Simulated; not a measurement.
# SnS (Cmcm): notebook

Runs on SnS. Level: PBE. Tasks: single point, equation of state.

Program: an electronic-structure code. These are calculated values, not measurements. Logs are shortened: lines on timing, memory, paths and dates and some standing lists are left out, and cuts for length are marked.

## 1. Starting point

Symmetry: Cmcm, No. 63, orthorhombic system. The conventional cell has a = 4.148 Å, b = 11.480 Å, c = 4.177 Å, α = 90.00°, β = 90.00°, γ = 90.00°. Around Sn (site symmetry m2m) lie 5 S at 2.63 to 2.96 Å. S (site symmetry m2m) is surrounded by 5 Sn at 2.63 to 2.96 Å.

Measurements of this composition are mostly on another form, of space group No. 62.

## 2. Single point, PBE, 23.37 Å³/atom (volume scaled by 0.94)

File input.yaml:

```yaml
crystal:
  lattice:
    - [2.0316615895, -5.622824264, 0.0]
    - [2.0316615895, 5.622824264, 0.0]
    - [0.0, 0.0, 4.0917311761]
  atoms:
    - { symbol: Sn, position: [0.12, 0.88, 0.75] }
    - { symbol: Sn, position: [0.88, 0.12, 0.25] }
    - { symbol: S, position: [0.349, 0.651, 0.75] }
    - { symbol: S, position: [0.651, 0.349, 0.25] }
hamiltonian:
  xc: pbe
  pseudopotentials: { kind: paw }
kpoints:
  mp_grid: { grid: [7, 7, 7] }
scf:
  occupations: { method: fermi_dirac, width: 0.05 }
output:
  forces: true
  stress: true
  eigenvalues: true
```

Potentials or basis: built-in PAW.

Started as:

```console
dft run input.yaml --threads 2 --pin off --max-ram 5120MiB --backend cpu --events-out ev --progress --plain --runs-dir out
```

Output:

```text
Warning: RAYON_NUM_THREADS=2 ignored (pool sized by the plan → 2); use --threads N
Engine: dft, aarch64-unknown-linux-gnu
Pseudopotentials: kind: paw
Pseudopotential: Sn, paw, valence charge 14, recommended cutoff 420 eV (normal), Sn.paw
Pseudopotential: S, paw, valence charge 6, recommended cutoff 420 eV (normal), S.paw
Functional definition: PBE
  parameter kappa = 0.804
  parameter beta = 0.06672455060314922
  exchange = pbe_x(kappa = kappa, mu = beta*pi^2/3)
  correlation = pbe_c(beta = beta)
Crystal: 4 atoms, lattice volume = 93.485 Å³
Basis set: ecut = 420 eV, 1813 PW (Γ), exchange–correlation on 80×80×60 points (8 copies of the dense FFT grid, shifted against one another)
Bands: 24, of which v1, the nominal top of the filled ones, is band 20 counted from 1 (19 counted from 0)
Symmetry: 8 space group operations
Space group: Cmcm (ITA 63), of the structure as read, at distance tolerance 4.5e-5 Å
k-points: 64 of 343
Non-local potential: Sn, projectors of the file, l = 0: 2, l = 1: 2, l = 2: 2, l = 3: 2
Non-local potential: S, projectors of the file, l = 0: 2, l = 1: 2, l = 2: 2
PAW form: soft (Blöchl's): semilocal exchange-correlation on the pseudo side does not see the compensation charge
PAW one-centre angular grid: Sn, 590 points (default); XC on 64 Gauss nodes
PAW one-centre angular grid: S, 110 points (default); XC on 64 Gauss nodes
Initial density: superposition of atomic densities (neutral atoms: chi_scale 0, normalization atom), corrected by the library's trained network
Initial wavefunctions: pseudopotential atomic-orbital guess
Functional: x = pbe(κ = 0.804, μ = 0.2195149727645171), c = pbe(β = 0.06672455060314922)
SCF iter   1: F=—  HF=-13854.244986 eV  |F-HF|=—  |Δ(HF+E_count)|=         —  Δρ=1.62e-3  dr2=1.81e-3  ethr=1.77e-3  ⟨swp⟩=6.5  Hψ=7498  notcnv=0
preconditioner: auto → Resta (q_TF=auto, 2.368 Å⁻¹)  ε∞=3.2  [insulator: Δε(μ)=0.621 eV  Ē_g=16.228 eV  σ=0.050 eV  W_gap=1.00  n_scr=26 (ndim 8)  ℏωp=24.3 eV  f_vac=0.000  D(μ)=0.00/eV (n_scr^D=0)  ε∞_Penn≈3.2]
SCF iter   2: F=—  HF=-13854.243905 eV  |F-HF|=—  |Δ(HF+E_count)|=   1.08e-3  Δρ=8.76e-4  dr2=4.62e-4  ethr=4.53e-6  ⟨swp⟩=2.0  Hψ=3252  notcnv=0
SCF iter   3: F=—  HF=-13854.244228 eV  |F-HF|=—  |Δ(HF+E_count)|=   3.23e-4  Δρ=3.28e-4  dr2=8.83e-5  ethr=1.15e-6  ⟨swp⟩=2.0  Hψ=2816  notcnv=0
SCF iter   4: F=—  HF=-13854.244253 eV  |F-HF|=—  |Δ(HF+E_count)|=   2.49e-5  Δρ=9.65e-5  dr2=7.61e-6  ethr=2.21e-7  ⟨swp⟩=3.0  Hψ=2816  notcnv=0
SCF iter   5: F=—  HF=-13854.244253 eV  |F-HF|=—  |Δ(HF+E_count)|=   7.11e-8  Δρ=1.61e-5  dr2=2.31e-7  ethr=1.90e-8  ⟨swp⟩=2.0  Hψ=2816  notcnv=0
SCF iter   6: F=-13854.244253 eV  HF=-13854.244253 eV  |F-HF|=1.21e-8  |Δ(HF+E_count)|=   5.02e-8  Δρ=5.47e-6  dr2=2.52e-8  ethr=2.50e-10  ⟨swp⟩=6.7  Hψ=7155  notcnv=0
SCF 1 converged in 6 iterations: F = -13854.244253 eV  dr2 = 2.52e-8
SCF converged after 6 iterations
Free energy (F): -13854.244253 eV
Harris-Foulkes:  -13854.244253 eV  (|F-HF|=1.21e-8)
Internal energy: -13854.244224 eV  (E = F + TS)
E sigma→0 (E₀):  -13854.244239 eV
Entropy (-TS):   -0.000028 eV (-0.007 meV/atom)
Fermi energy:    9.190373 eV
--- Per-component energies (eV) ---
  E_band       = -185.134873
  E_kinetic    = 584.509702
  E_local      = -2075.305925  (includes V_loc(G=0)·N_el)
  E_nonlocal   = -8.244253
  E_hartree    = 1196.808272
  E_xc         = -961.047260
  E_vxc        = -368.500795  (∫ρ·V_xc dr)
  E_paw        = -9467.644049  (= ΣΔE_a)
  E_vpaw       = -711.212038  (= ΣTr[D̂ρ^β])
  E_aug_tail   = 0.000002  (compensation charges beyond the density's cutoff)
  E_ewald      = -3123.320713
  E_smearing   = -0.000028  (= −TS)
  E_closure    = 0.000000  (closes the sum)
  Σ components = -13854.244253   (vs F -13854.244253, Δ=0.00e0)
--- Forces (eV/Å), atoms counted from 1 ---
  atom   1  Sn     0.00000000    -0.08308091     0.00000000
  atom   2  Sn     0.00000000     0.08308091     0.00000000
  atom   3  S      0.00000000    -0.20404501     0.00000000
  atom   4  S      0.00000000     0.20404501     0.00000000
  max |Σ_I F_I| component: 5.55e-17 eV/Å
--- Stress (GPa, compression-positive) ---
        1.496974       0.000000       0.000000
        0.000000       3.806825       0.000000
        0.000000       0.000000       1.468268
  P = ⅓ Tr σ = 2.2574 GPa (22.574 kbar)
--- Band table (eV; the first three rows and the last of 64) ---
  k-point 0: bands = ["-12.6168", "-12.6166", "-12.5916", "-12.5899", "-12.5833", "-12.5760", "-12.5418", "-12.5412", "-12.5325", "-12.4856", "-5.1625", "-3.2294", "2.7754", "2.9477", "4.1834", "4.9416", "5.4030", "6.3096", "6.8222", "8.1692", "12.3791", "12.7603", "12.9482", "13.3038"]
  k-point 1: bands = ["-12.6146", "-12.6113", "-12.5939", "-12.5926", "-12.5869", "-12.5687", "-12.5424", "-12.5393", "-12.5316", "-12.4905", "-5.0422", "-3.2485", "2.3024", "2.9747", "3.8761", "5.3287", "5.5509", "6.4309", "7.1181", "8.0299", "12.0801", "12.1626", "12.8872", "13.2741"]
  k-point 2: bands = ["-12.6102", "-12.6053", "-12.5983", "-12.5945", "-12.5871", "-12.5542", "-12.5457", "-12.5354", "-12.5302", "-12.5031", "-4.7006", "-3.3697", "1.6478", "2.5466", "3.8893", "5.6789", "5.9618", "6.7124", "7.7198", "7.8427", "11.0614", "11.1264", "11.3346", "12.2794"]
  k-point 63: bands = ["-12.6097", "-12.6037", "-12.5990", "-12.5949", "-12.5766", "-12.5690", "-12.5397", "-12.5311", "-12.5192", "-12.5116", "-4.0673", "-3.7225", "0.7085", "1.2217", "6.2750", "6.3826", "6.7791", "6.8474", "7.5506", "8.0847", "10.2405", "11.1276", "11.1663", "11.6319"]
```

Wall time 5.4 s (2 threads of Arm Neoverse V1, shared host); peak memory 0.41 GiB.

What came out:

```
Free energy            : -13854.2443 eV
Pressure               : 2.3 GPa
Largest force          : 0.204 eV/Å
Band gap on the k mesh : 0.62 eV, indirect (least direct gap 0.86 eV)
```

Caveat: odd divisions of the mesh miss points on the zone boundary, where band edges often lie, so the gap on the mesh can be too wide; spin-orbit coupling is left out, which moves the levels of the heavy elements; the cell was measured hot, at 905 K.

## 3. Single point, PBE, 23.87 Å³/atom (volume scaled by 0.96)

Changes to input.yaml since step 2:

```diff
@@ -2,5 +2,5 @@
   lattice:
-    - [2.0316615895, -5.622824264, 0.0]
-    - [2.0316615895, 5.622824264, 0.0]
-    - [0.0, 0.0, 4.0917311761]
+    - [2.0459695369, -5.6624229227, 0.0]
+    - [2.0459695369, 5.6624229227, 0.0]
+    - [0.0, 0.0, 4.1205471338]
   atoms:
```

Potentials or basis: built-in PAW.

Started as:

```console
dft run input.yaml --threads 2 --pin off --max-ram 5120MiB --backend cpu --events-out ev --progress --plain --runs-dir out
```

Wall time 5.6 s (2 threads of Arm Neoverse V1, shared host); peak memory 0.43 GiB.

The run converged. Its results:

```
Free energy            : -13854.2638 eV
Pressure               : 0.9 GPa
Largest force          : 0.206 eV/Å
Band gap on the k mesh : 0.70 eV, indirect (least direct gap 0.90 eV)
```

Caveat: odd divisions of the mesh miss points on the zone boundary, where band edges often lie, so the gap on the mesh can be too wide; spin-orbit coupling is left out, which moves the levels of the heavy elements; the cell was measured hot, at 905 K.

## 4. Single point, PBE, 24.37 Å³/atom (volume scaled by 0.98)

Changes to input.yaml since step 3:

```diff
@@ -2,5 +2,5 @@
   lattice:
-    - [2.0459695369, -5.6624229227, 0.0]
-    - [2.0459695369, 5.6624229227, 0.0]
-    - [0.0, 0.0, 4.1205471338]
+    - [2.0600801175, -5.7014753493, 0.0]
+    - [2.0600801175, 5.7014753493, 0.0]
+    - [0.0, 0.0, 4.1489655983]
   atoms:
```

Started as:

```console
dft run input.yaml --threads 2 --pin off --max-ram 5120MiB --backend cpu --events-out ev --progress --plain --runs-dir out
```

It took 5.3 s on 2 threads of Arm Neoverse V1, shared host; peak memory 0.43 GiB.

It converged, with:

```yaml
Free_energy: -13854.2676 eV
Pressure: -0.3 GPa
Largest_force: 0.320 eV/Å
Band_gap_on_the_k_mesh: 0.78 eV, indirect (least direct gap 0.94 eV)
```

Caveat: odd divisions of the mesh miss points on the zone boundary, where band edges often lie, so the gap on the mesh can be too wide; spin-orbit coupling is left out, which moves the levels of the heavy elements; the cell was measured hot, at 905 K.

## 5. Single point, PBE, 24.86 Å³/atom

Changes to input.yaml since step 4:

```diff
@@ -2,5 +2,5 @@
   lattice:
-    - [2.0600801175, -5.7014753493, 0.0]
-    - [2.0600801175, 5.7014753493, 0.0]
-    - [0.0, 0.0, 4.1489655983]
+    - [2.074, -5.74, 0.0]
+    - [2.074, 5.74, 0.0]
+    - [0.0, 0.0, 4.177]
   atoms:
```

Started as:

```console
dft run input.yaml --threads 2 --pin off --max-ram 5120MiB --backend cpu --events-out ev --progress --plain --runs-dir out
```

Run time: 5.4 s. Hardware: 2 threads of Arm Neoverse V1, shared host; peak memory 0.44 GiB.

Results (log left out):

```yaml
Free_energy: -13854.2573 eV
Pressure: -1.4 GPa
Largest_force: 0.427 eV/Å
Band_gap_on_the_k_mesh: 0.85 eV, indirect (least direct gap 0.98 eV)
```

Caveat: odd divisions of the mesh miss points on the zone boundary, where band edges often lie, so the gap on the mesh can be too wide; spin-orbit coupling is left out, which moves the levels of the heavy elements; the cell was measured hot, at 905 K.

## 6. Single point, PBE, 25.36 Å³/atom (volume scaled by 1.02)

Changes to input.yaml since step 5:

```diff
@@ -2,5 +2,5 @@
   lattice:
-    - [2.074, -5.74, 0.0]
-    - [2.074, 5.74, 0.0]
-    - [0.0, 0.0, 4.177]
+    - [2.0877354996, -5.7780143529, 0.0]
+    - [2.0877354996, 5.7780143529, 0.0]
+    - [0.0, 0.0, 4.2046630578]
   atoms:
```

Potentials or basis: built-in PAW.

Started as:

```console
dft run input.yaml --threads 2 --pin off --max-ram 5120MiB --backend cpu --events-out ev --progress --plain --runs-dir out
```

Wall time 5.3 s (2 threads of Arm Neoverse V1, shared host); peak memory 0.43 GiB.

Results (log left out):

```
Free energy            : -13854.2342 eV
Pressure               : -2.3 GPa
Largest force          : 0.527 eV/Å
Band gap on the k mesh : 0.91 eV, indirect (least direct gap 1.01 eV)
```

Caveat: odd divisions of the mesh miss points on the zone boundary, where band edges often lie, so the gap on the mesh can be too wide; spin-orbit coupling is left out, which moves the levels of the heavy elements; the cell was measured hot, at 905 K.

## 7. Single point, PBE, 25.86 Å³/atom (volume scaled by 1.04)

Changes to input.yaml since step 6:

```diff
@@ -2,5 +2,5 @@
   lattice:
-    - [2.0877354996, -5.7780143529, 0.0]
-    - [2.0877354996, 5.7780143529, 0.0]
-    - [0.0, 0.0, 4.2046630578]
+    - [2.1012926035, -5.8155349779, 0.0]
+    - [2.1012926035, 5.8155349779, 0.0]
+    - [0.0, 0.0, 4.2319668298]
   atoms:
@@ -21 +21,5 @@
   eigenvalues: true
+  write_density: true
+  write_potential: true
+  elf: true
+  volumetric_format: npy
```

Started as:

```console
dft run input.yaml --threads 2 --pin off --max-ram 5120MiB --backend cpu --events-out ev --progress --plain --runs-dir out
```

It took 7.5 s on 2 threads of Arm Neoverse V1, shared host; peak memory 0.44 GiB.

The run converged. Its results:

```
Free energy            : -13854.1998 eV
Pressure               : -3.2 GPa
Largest force          : 0.620 eV/Å
Band gap on the k mesh : 0.96 eV, indirect (least direct gap 1.04 eV)
```

Caveat: odd divisions of the mesh miss points on the zone boundary, where band edges often lie, so the gap on the mesh can be too wide; spin-orbit coupling is left out, which moves the levels of the heavy elements; the cell was measured hot, at 905 K.

## 8. Single point, PBE, 26.35 Å³/atom (volume scaled by 1.06)

Changes to input.yaml since step 7:

```diff
@@ -2,5 +2,5 @@
   lattice:
-    - [2.1012926035, -5.8155349779, 0.0]
-    - [2.1012926035, 5.8155349779, 0.0]
-    - [0.0, 0.0, 4.2319668298]
+    - [2.1146769937, -5.8525776007, 0.0]
+    - [2.1146769937, 5.8525776007, 0.0]
+    - [0.0, 0.0, 4.2589227593]
   atoms:
@@ -21,5 +21 @@
   eigenvalues: true
-  write_density: true
-  write_potential: true
-  elf: true
-  volumetric_format: npy
```

Started as:

```console
dft run input.yaml --threads 2 --pin off --max-ram 5120MiB --backend cpu --events-out ev --progress --plain --runs-dir out
```

Wall time 6 s (2 threads of Arm Neoverse V1, shared host); peak memory 0.44 GiB.

The run converged. Its results:

| Quantity | Value |
| --- | --- |
| Free energy | -13854.1552 eV |
| Pressure | -4.0 GPa |
| Largest force | 0.707 eV/Å |
| Band gap on the k mesh | 1.00 eV, indirect (least direct gap 1.07 eV) |

Caveat: odd divisions of the mesh miss points on the zone boundary, where band edges often lie, so the gap on the mesh can be too wide; spin-orbit coupling is left out, which moves the levels of the heavy elements; the cell was measured hot, at 905 K.

## 9. Equation of state, PBE

Potentials or basis: built-in PAW.

No new run: the results of the series are fitted here.

What came out:

```yaml
Equilibrium_volume: 24.24 Å³/atom
Bulk_modulus_at_fixed_shape_and_positions: 57 GPa
Pressure_derivative_of_the_bulk_modulus: 4.3
```

Energy against volume, from the lowest point:
| volume (Å³/atom) | energy (meV/atom) |
| --- | --- |
| 23.371 | 5.84 |
| 23.869 | 0.95 |
| 24.366 | 0.00 |
| 24.863 | 2.59 |
| 25.360 | 8.34 |
| 25.858 | 16.94 |
| 26.355 | 28.09 |

Caveat: the cell was scaled at fixed shape and fractional positions, which overstates the stiffness of a crystal with free parameters, most of all of layers and chains; the cell was measured hot, at 905 K.
